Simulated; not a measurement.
# ZnAg, space group Pm-3m: a scan of one input key

Program: the DFT code, driven from Python.

Notebook, run cell by cell (the value of a cell's last expression is shown):

In [1]:
```python
import dft as az
from ase import Atoms
from tabulate import tabulate
```

In [2]:
```python
atoms = Atoms(
    ["Zn", "Ag"],
    scaled_positions=[
        [0.5, 0.5, 0.5],
        [0.0, 0.0, 0.0],
    ],
    cell=[
        [3.156, 0.0, 0.0],
        [0.0, 3.156, 0.0],
        [0.0, 0.0, 3.156],
    ],
    pbc=True,
)
cell = az.Crystal.from_ase(atoms)
```

In [3]:
```python
cell.resolved().tree()["lattice"]
```
Out [3]:
```text
((3.156, 0.0, 0.0), (0.0, 3.156, 0.0), (0.0, 0.0, 3.156))
```

In [4]:
```python
job = (
    cell.calculation()
    .kpoints(mesh=(7, 7, 7))
    .functional("pbe")
    .occupations("Fermi-Dirac", width=150 * az.meV)
    .pseudopotentials("paw")
    .band_table()
)
typed = job.input()
rows = []
for value in [2, 5, 10]:
    edited = typed.set(az.key.scf.mixing.ndim, value)
    rep = az.Session.from_dict(edited).plan().execute().report
    rows.append((value, rep["free_energy_ev"], rep["n_iterations"], len(rep["eigenvalues_ev"][0]) if "eigenvalues_ev" in rep else 0))
print(tabulate(rows, headers=["history", "F eV", "iterations", "bands listed"], floatfmt=".4f", tablefmt="plain"))
print(edited.to_yaml())
```
```text
DeckWarning: basis.ecutwfc = 420 eV, auto-derived from the records' recommended cutoffs: set by Zn (normal level)
  history         F eV    iterations    bands listed
        2  -10909.7070             9              20
        5  -10909.7070             6              20
       10  -10909.7070             6              20
crystal:
  lattice:
    - [3.156, 0.0, 0.0]
    - [0.0, 3.156, 0.0]
    - [0.0, 0.0, 3.156]
  atoms:
    - { symbol: Zn, position: [0.5, 0.5, 0.5] }
    - { symbol: Ag, position: [0.0, 0.0, 0.0] }
kpoints:
  mp_grid:
    grid: [7, 7, 7]
hamiltonian:
  xc: pbe
  pseudopotentials:
    kind: paw
scf:
  occupations:
    method: fermi_dirac
    width: 0.15
  mixing:
    ndim: 10
output:
  eigenvalues: true
```

Total energies depend on the potentials; only differences at equal settings carry meaning. A total without «per atom» is that of the cell as typed. The mesh is modest for a metal, so energies can be off by several to tens of meV an atom and pressures by half a GPa or more; differences at equal mesh fare better. The smearing is wide enough that free energy and stress hold a thermal part of the electrons. The starting cell is as deposited in a crystallographic database; the results hold for this polymorph, which needn't be the stable one. Warnings are shown shortened and without file and line. The whole script took 2.6 s on 1 thread of AMD EPYC 7R13 Processor (Zen 3), on a shared host, peak memory 0.38 GiB.

(Lines on the test bed's own set-up are left out of the output.)
